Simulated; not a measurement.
# Ga2AsP: convergence and cost

One table from this session's results is given with a row withheld; the runs are named, their logs left out.

Program: an electronic-structure code. Level of theory: DFT r2SCAN, scalar-relativistic, plane waves, PAW. These are calculated values, not measurements.

2 further runs of the same task are left out: 1 that didn't finish, 1 set aside as unsound or not needed. Runs told in other sessions of the task aren't counted.

### The structure to begin with

The structure is trigonal, space group R3m (No. 160). The conventional cell has a = 3.930 Å, b = 3.930 Å, c = 19.252 Å, α = 90.00°, β = 90.00°, γ = 120.00°. Around Ga (site symmetry 3m) lie 3 P at 2.39 Å and 1 As at 2.45 Å. Ga (site symmetry 3m) is surrounded by 1 P at 2.36 Å and 3 As at 2.42 Å. P (site symmetry 3m) has 4 Ga at 2.36 to 2.39 Å in its first shell of neighbours. As (site symmetry 3m) has 4 Ga at 2.42 to 2.45 Å in its first shell of neighbours.

As a file:

```xyz
4
Lattice="1.9651 1.1346 6.4173 -1.9651 1.1346 6.4173 0.0000 -2.2691 6.4173" Properties=species:S:1:pos:R:3 pbc="T T T"
Ga    0.0000    0.0000   19.2047
Ga    0.0000    0.0000    9.6739
P     0.0000    0.0000   12.0328
As    0.0000    0.0000    2.4052
```

Source of the structure: the Materials Project (structure only). It is taken as it stands there.

### The base run, which the others are set against

input.yaml reads:

```yaml
crystal:
  lattice:
    - [1.965109438, 1.134556463, 6.4172648725]
    - [-1.965109438, 1.134556463, 6.4172648725]
    - [0.0, -2.2691129261, 6.4172648725]
  atoms:
    - { symbol: Ga, position: [0.9975557, 0.9975557, 0.9975557] }
    - { symbol: Ga, position: [0.50249104, 0.50249104, 0.50249104] }
    - { symbol: P, position: [0.62501978, 0.62501978, 0.62501978] }
    - { symbol: As, position: [0.12493347, 0.12493347, 0.12493347] }
basis:
  ecutwfc: 500
kpoints:
  mp_grid: { grid: [12, 12, 12] }
hamiltonian:
  xc: r2scan
scf:
  occupations: { method: gaussian, width: 0.02 }
output:
  forces: true
  stress: true
  eigenvalues: true
  populations: true
  write_density: true
  write_potential: true
  elf: true
  volumetric_format: npy
```

It was run beforehand and gave: -3301.5509 eV/atom at zero smearing, pressure 0.02 GPa, largest force 0.017 eV/Å, gap on the mesh 1.46 eV, in 7 SCF cycles and 4 min.

The first run:

input.yaml reads:

```yaml
crystal:
  lattice:
    - [1.965109438, 1.134556463, 6.4172648725]
    - [-1.965109438, 1.134556463, 6.4172648725]
    - [0.0, -2.2691129261, 6.4172648725]
  atoms:
    - { symbol: Ga, position: [0.9975557, 0.9975557, 0.9975557] }
    - { symbol: Ga, position: [0.50249104, 0.50249104, 0.50249104] }
    - { symbol: P, position: [0.62501978, 0.62501978, 0.62501978] }
    - { symbol: As, position: [0.12493347, 0.12493347, 0.12493347] }
basis:
  ecutwfc: 500
kpoints:
  mp_grid: { grid: [1, 1, 1] }
hamiltonian:
  xc: r2scan
scf:
  occupations: { method: gaussian, width: 0.02 }
output:
  forces: true
  stress: true
  eigenvalues: true
```

Started as:

```sh
$ dft run input.yaml --threads 1 --pin off --max-ram 2560MiB --backend cpu --events-out ev --progress --plain --runs-dir out
```

Steps of the session up to this table: K-point mesh: 1×1×1; K-point mesh set to 3×3×3; K-point mesh: 6×6×6; K-point mesh: 18×18×18.

One of the session's tables, all rows but one given; the rest of the session is left out.

```
    mesh  ΔE (meV/atom)  pressure (GPa)  largest change of a force component (eV/Å)  gap on the mesh (eV)
   1×1×1              ?               ?                                           ?                     ?
   3×3×3            132            0.70                                       0.059                 1.453
   6×6×6           4.32            0.02                                       0.003                 1.461
12×12×12           0.03            0.02                                       0.000                 1.462
18×18×18           0.00            0.02                                       0.000                 1.462
```

Q: Estimate the row for 1×1×1 from the others.

The run gave: ΔE (meV/atom): 4876; pressure (GPa): 26.63; largest change of a force component (eV/Å): 1.570; gap on the mesh (eV): 1.243. In the column «ΔE (meV/atom)» it is the highest.

Cost: 6 of the runs behind this (r2SCAN single point; inputs of 4 atoms) needed 8.6 s to 7.2 min of wall time each (median 29 s), on one thread of Intel Xeon at 2.5 GHz (Skylake/Cascade Lake). The hosts were shared with other jobs. The program was a development build.
